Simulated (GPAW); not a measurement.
# PbO (Litharge) (P4/nmm) in GPAW: a series of runs

One crystal, PbO (Litharge), is run at these levels: PBE, LDA; tasks: single point.

Program: GPAW 26.7.0. These are calculated values, not measurements. Logs are shortened: lines on timing, memory, paths and dates and some standing lists are left out, and cuts for length are marked. The log counts tension as positive stress, the text compression.

### Step 1. Starting point

It takes space group P4/nmm (No. 129, tetragonal). Conventional cell: a = 3.990 Å, b = 3.990 Å, c = 5.010 Å, α = 90.00°, β = 90.00°, γ = 90.00°. Pb (site symmetry 4mm) has 4 O at 2.33 Å as nearest neighbours. O (site symmetry -4m2) has 4 Pb at 2.33 Å as nearest neighbours.

### Step 2. Single point, PBE

The input, run.py:

```python
from ase import Atoms
from ase.dft.bandgap import bandgap
from ase.io import write
from ase.units import GPa
from gpaw import GPAW, PW

atoms = Atoms(['Pb', 'Pb', 'O', 'O'],
              cell=[[3.99, 0.0, 0.0],
                    [0.0, 3.99, 0.0],
                    [0.0, 0.0, 5.01]],
              scaled_positions=[[0.5, 0.0, 0.76],
                                [0.0, 0.5, 0.24],
                                [0.5, 0.5, 0.0],
                                [0.0, 0.0, 0.0]],
              pbc=True)

calc = GPAW(mode=PW(600),
            xc='PBE',
            kpts={'size': (6, 6, 5), 'gamma': True},
            occupations={'name': 'fermi-dirac', 'width': 0.05},
            nbands=33,
            maxiter=120,
            txt='gpaw.txt')
atoms.calc = calc
energy = atoms.get_potential_energy()
forces = atoms.get_forces()
stress = atoms.get_stress()
calc.write('gs.gpw')
write('result.traj', atoms)
print(f'Energy: {energy:.6f} eV')
print('Forces (eV/A):')
print(forces.round(4))
print('Stress (GPa):', (stress / GPa).round(3))
print('Fermi level:', round(calc.get_fermi_level(), 4), 'eV')
print(f'Gap: {bandgap(calc)[0]:.4f} eV, direct: {bandgap(calc, direct=True)[0]:.4f} eV')
```

Potentials or basis: GPAW PAW data sets (gpaw-data 1.2.1), pw.

Started as:

```
$ OMP_NUM_THREADS=1 python run.py
```

gpaw.txt:

```text
__  _  _
 | _ |_)|_||  |
 |__||  | ||/\| - 26.7.0

Input parameters:
  mode=PW(ecut=600.0),
  kpts=MonkhorstPack(size=(6, 6, 5), gamma=True),
  maxiter=120,
  nbands=33,
  occupations=Occupations(name='fermi-dirac', width=0.05),
  xc=XC(name='PBE')

Diagonalizing LCAO Hamiltonian
Converting LCAO to pw mode
   .---------.
  /|         |
 * |         |
 | |  Pb     |
 | |         |
 | |         |
 |Pb---------.
 |/    O    /
 O---------*

Atoms  # Å, Bohr magnetons
|   | symbol |        x |        y |        z |    initial magnetic moments |
|---|--------|----------|----------|----------|-----------------------------|
| 0 |     Pb | 1.995000 | 0.000000 | 3.807600 | ( 0.0000,  0.0000,  0.0000) |
| 1 |     Pb | 0.000000 | 1.995000 | 1.202400 | ( 0.0000,  0.0000,  0.0000) |
| 2 |      O | 1.995000 | 1.995000 | 0.000000 | ( 0.0000,  0.0000,  0.0000) |
| 3 |      O | 0.000000 | 0.000000 | 0.000000 | ( 0.0000,  0.0000,  0.0000) |

Unit cell  # Å
| periodic |        x |        y |        z |  lengths |    angles |
|----------|----------|----------|----------|----------|-----------|
|      yes | 3.990000 | 0.000000 | 0.000000 | 3.990000 | 90.000000 |
|      yes | 0.000000 | 3.990000 | 0.000000 | 3.990000 | 90.000000 |
|      yes | 0.000000 | 0.000000 | 5.010000 | 5.010000 | 90.000000 |

Number of symmetries: 8
Symmetry operations  # r_c * U_cc + t_c -> r_c
|   | kind |            matrix            |
|---|------|------------------------------|
| 0 |  E   |  1, 0, 0,  0, 1, 0,  0, 0, 1 |
| 1 |  σ   |  1, 0, 0,  0,-1, 0,  0, 0, 1 |
| 2 |  C2  |  0, 1, 0,  1, 0, 0,  0, 0,-1 |
| 3 |  S4  |  0, 1, 0, -1, 0, 0,  0, 0,-1 |
| 4 |  S4  |  0,-1, 0,  1, 0, 0,  0, 0,-1 |
| 5 |  C2  |  0,-1, 0, -1, 0, 0,  0, 0,-1 |
| 6 |  σ   | -1, 0, 0,  0, 1, 0,  0, 0, 1 |
| 7 |  C2  | -1, 0, 0,  0,-1, 0,  0, 0, 1 |

BZ-sampling:
  Number of BZ points: 180
  Number of IBZ points: 30

  Monkhorst-Pack size: [6, 6, 5]
  Monkhorst-Pack shift: [0.08333333333333333, 0.08333333333333333, 0.0]

K-points  # in reciprocal-cell coordinates
|     |                                coordinates |     weight |
|-----|--------------------------------------------|------------|
|   0 | (  0.00000000,   0.00000000,   0.00000000) | 0.00555556 |
|   1 | (  0.00000000,   0.00000000,   0.20000000) | 0.01111111 |
|   2 | (  0.00000000,   0.00000000,   0.40000000) | 0.01111111 |
|   3 | (  0.16666667,   0.00000000,   0.00000000) | 0.02222222 |
|   4 | (  0.16666667,   0.00000000,   0.20000000) | 0.04444444 |
|   5 | (  0.16666667,   0.00000000,   0.40000000) | 0.04444444 |
|   6 | (  0.16666667,   0.16666667,   0.00000000) | 0.02222222 |
|   7 | (  0.16666667,   0.16666667,   0.20000000) | 0.04444444 |
|   8 | (  0.16666667,   0.16666667,   0.40000000) | 0.04444444 |
|   9 | (  0.33333333,   0.00000000,   0.00000000) | 0.02222222 |
| ... |                                            |            |
|  29 | (  0.50000000,   0.50000000,   0.40000000) | 0.01111111 |

Plane wave coefficients: 2692
Cutoff: 600.0 eV

Spin-components: 1 (collinear spins)
Bands:           33
Projectors:      22
Spin-degeneracy: 2
Datatype:        complex128

Parallelization:
  kpt:    1
  domain: 1
  band:   1

Density:
  Valence electrons: 40.0
  Components: 1
  Grid points: [24 24 30]
  Charge: 0.0  # |e|

Potential:
  Grid points: [24 24 30]

species:
  Pb:
    name:    Lead
    Z:       82.0
    valence: 14
    core:    68
    charge:  0.0  # [|e|]
    compensation charges:
      type: gauss
      rc: 0.38  # [Å]
      lmax: 2
    cutoffs:
      filter: 2.36  # [Å]
      core: 2.43  # [Å]
    projectors
    | kind |    occ | energy [eV] | rcut [Å] |
    |------|--------|-------------|----------|
    |   6s |  2.000 |     -11.969 |    1.259 |
    |   6p |  2.000 |      -3.506 |    1.275 |
    |   5d | 10.000 |     -21.211 |    1.217 |
    |    s |        |      15.243 |    1.259 |
    |    p |        |      23.705 |    1.275 |
    |    d |        |       6.001 |    1.217 |

    Using partial waves for Pb as LCAO basis

  O:
    name:    Oxygen
    Z:       8.0
    valence: 6
    core:    2
    charge:  0.0  # [|e|]
    compensation charges:
      type: gauss
      rc: 0.21  # [Å]
      lmax: 2
    cutoffs:
      filter: 1.17  # [Å]
      core: 0.83  # [Å]
    projectors
    | kind |    occ | energy [eV] | rcut [Å] |
    |------|--------|-------------|----------|
    |   2s |  2.000 |     -23.961 |    0.688 |
    |   2p |  4.000 |      -9.029 |    0.598 |
    |    s |        |       3.251 |    0.688 |
    |    p |        |      18.182 |    0.598 |
    |    d |        |       0.000 |    0.619 |

    Using partial waves for O as LCAO basis

Reference energy: -1138630.631331  # eV

eigensolver:
  PPCG
  Converge bands: occupied
  niter=2

density mixing:
  MSR1-Mixer
  Pratt-step length: 0.05
  Maximum mixing coefficient: 0.75
  Old densities: 10
  SVD Regularization: 0.005
  Good broyden scale: 1.0
  Trust region scale: 1.0
  Backstep threshold: 4.0
  History deletion threshold: 6.0
  Fourier metric: weight=20.0, sigma=0.015

occupation numbers:
  Fermi-Dirac:
    width: 0.0500  # eV

poisson solver:
  ecut: 4800.0  # eV

xc functional:
  name: PBE with 2 nearest neighbor stencil

convergence criteria:
- Maximum [total energy] change in last 3 cyles: 0.0005 eV / valence electron
- Maximum integral of absolute [dens]ity change: 0.0001 electrons / valence electron
- Maximum integral of absolute [eigenst]ate change: 4e-08 eV^2 / valence electron
maximum number of iterations: 120

SCF iterations
|iter     | |      energy | eigst |  dens |
|---------|-|-------------|-------|-------|
|iter:   1| |  -26.327300 | +0.05 |       |
|iter:   2| |  -24.950048 | -1.27 | -0.97 |
|iter:   3| |  -22.286679 | -0.66 | -1.03 |
|iter:   4| |  -22.254423 | -2.63 | -1.51 |
|iter:   5| |  -22.251760 | -2.61 | -1.72 |
|iter:   6| |  -22.251805c| -3.63 | -2.53 |
|iter:   7| |  -22.252014c| -4.81 | -2.98 |
|iter:   8| |  -22.252002c| -5.59 | -3.57 |
|iter:   9| |  -22.252002c| -6.27 | -4.19c|
|iter:  10| |  -22.252001c| -6.89 | -4.34c|
|iter:  11| |  -22.252001c| -8.18c| -4.73c|

Converged in 11 steps
Energy contributions relative to reference atoms: (reference = -1138630.631331)

Energy contributions:
  Kinetic:          42.492408
  Coulomb:         -41.278471
  Zero:              0.047791
  External:          0.000000
  Xc:              -23.513729
  Entropy:          -0.000000
  Spinorbit:         0.000000
  ----------------------------
  Free energy:     -22.252001
  Extrapolated:    -22.252001

dipole moment: (-27.954290, -27.954290, -28.193408)  # |e|*Ang

Fermi level: 6.209
Eigenvalues  # (at kpt = [0.000, 0.000, 0.000])
| band index |      eig [eV] | occ [0-2] |
|------------|---------------|-----------|
|          0 |       -12.650 |     2.000 |
|        ... |               |           |
|         12 |        -1.459 |     2.000 |
|         13 |        -1.071 |     2.000 |
|         14 |         1.420 |     2.000 |
|         15 |         1.420 |     2.000 |
|         16 |         3.941 |     2.000 |
|         17 |         4.011 |     2.000 |
[... 8 lines left out ...]
|         26 |        13.083 |     0.000 |
|         27 |        13.668 |     0.000 |
|        ... |               |           |
|         32 |        21.711 |     0.000 |

Gap: 1.127 eV
Transition (v -> c):
  (s=0, k=0, n=19, [0.00, 0.00, 0.00]) -> (s=0, k=27, n=20, [0.50, 0.50, 0.00])
Direct/indirect transitions are different
Direct gap: 2.137 eV
Transition at: (s=0, k=27, n=19, [0.50, 0.50, 0.00])

Forces  # eV/Ang
|       x |       y |        z |
|---------|---------|----------|
| 0.00000 | 0.00000 |  0.08087 |  # Pb   0
| 0.00000 | 0.00000 | -0.08087 |  # Pb   1
| 0.00000 | 0.00000 |  0.00000 |  # O    2
| 0.00000 | 0.00000 |  0.00000 |  # O    3

Stress tensor  # eV/Ang^3
|         x |         y |        z |
|-----------|-----------|----------|
| -0.001761 |  0.000000 | 0.000000 |
|  0.000000 | -0.001761 | 0.000000 |
|  0.000000 |  0.000000 | 0.003332 |

# Writing to gs.gpw (mode='')
```

stdout:

```text
Energy: -22.252001 eV
Forces (eV/A):
[[ 0.      0.      0.0809]
 [ 0.      0.     -0.0809]
 [ 0.      0.      0.    ]
 [ 0.      0.      0.    ]]
Stress (GPa): [-0.282 -0.282  0.534  0.     0.     0.   ]
Fermi level: 6.209 eV
Gap: 1.1272 eV, direct: 2.1370 eV
```

Wall time 94 s (1 thread of Intel Xeon at 2.50GHz (Skylake/Cascade Lake), shared host); peak memory 0.21 GiB.

What came out:

- Free energy: -22.2520 eV
- Pressure: 0.0 GPa
- Largest force: 0.081 eV/Å
- Band gap on the k mesh: 1.13 eV, indirect (least direct gap 2.14 eV)

Forces in eV/Å, atoms in the order of the input:
```
Pb   0.000  0.000  0.081
Pb   0.000  0.000 -0.081
O    0.000  0.000  0.000
O    0.000  0.000  0.000
```

Caveat: the cutoff is short for stress and forces, so pressures can be off by a GPa or more; spin-orbit coupling is left out, which as a rule narrows the gap of such compounds by several tenths of an eV; an odd mesh through Γ misses points on the zone boundary, where band edges often lie.

### Step 3. Single point, LDA

Changes to run.py since step 2:

```diff
@@ -17,3 +17,3 @@
 calc = GPAW(mode=PW(600),
-            xc='PBE',
+            xc='LDA',
             kpts={'size': (6, 6, 5), 'gamma': True},
```

Potentials or basis: the program's PAW data sets (release 1.2.1) made for this functional, pw.

Started as:

```
$ OMP_NUM_THREADS=1 python run.py
```

Wall time 97 s (1 thread of Intel Xeon at 2.50GHz (Skylake/Cascade Lake), shared host); peak memory 0.21 GiB.

The run converged. Its results:

- Free energy: -25.2316 eV
- Pressure: -6.6 GPa
- Largest force: 0.668 eV/Å
- Band gap on the k mesh: 1.10 eV, indirect (least direct gap 2.07 eV)

Forces on the atoms (eV/Å):
```
Pb   0.000  0.000  0.668
Pb   0.000  0.000 -0.668
O    0.000  0.000  0.000
O    0.000  0.000  0.000
```

Stress tensor (GPa, compression positive):
```
-6.78  0.00  0.00
 0.00 -6.78  0.00
 0.00  0.00 -6.31
```

Levels at points of the mesh, in eV from the valence-band top:
| k point | band 16 | band 17 | band 18 | band 19 | band 20 | band 21 | band 22 | band 23 | band 24 | band 25 |
| --- | --- | --- | --- | --- | --- | --- | --- | --- | --- | --- |
| (0.00, 0.00, 0.00) | -4.21 | -1.65 | -1.59 | -1.59 | 0.00 | 2.34 | 5.42 | 5.50 | 5.50 | 6.47 |
| (0.50, 0.00, 0.00) | -3.16 | -2.94 | -2.94 | -1.65 | -1.65 | 3.32 | 3.32 | 6.50 | 6.50 | 6.53 |
| (0.50, 0.50, 0.00) | -3.38 | -1.65 | -1.65 | -0.97 | -0.97 | 1.10 | 1.10 | 5.17 | 5.17 | 7.74 |

Caveat: the cutoff is short for stress and forces, so pressures can be off by a GPa or more; spin-orbit coupling is left out, which as a rule narrows the gap of such compounds by several tenths of an eV; an odd mesh through Γ misses points on the zone boundary, where band edges often lie.
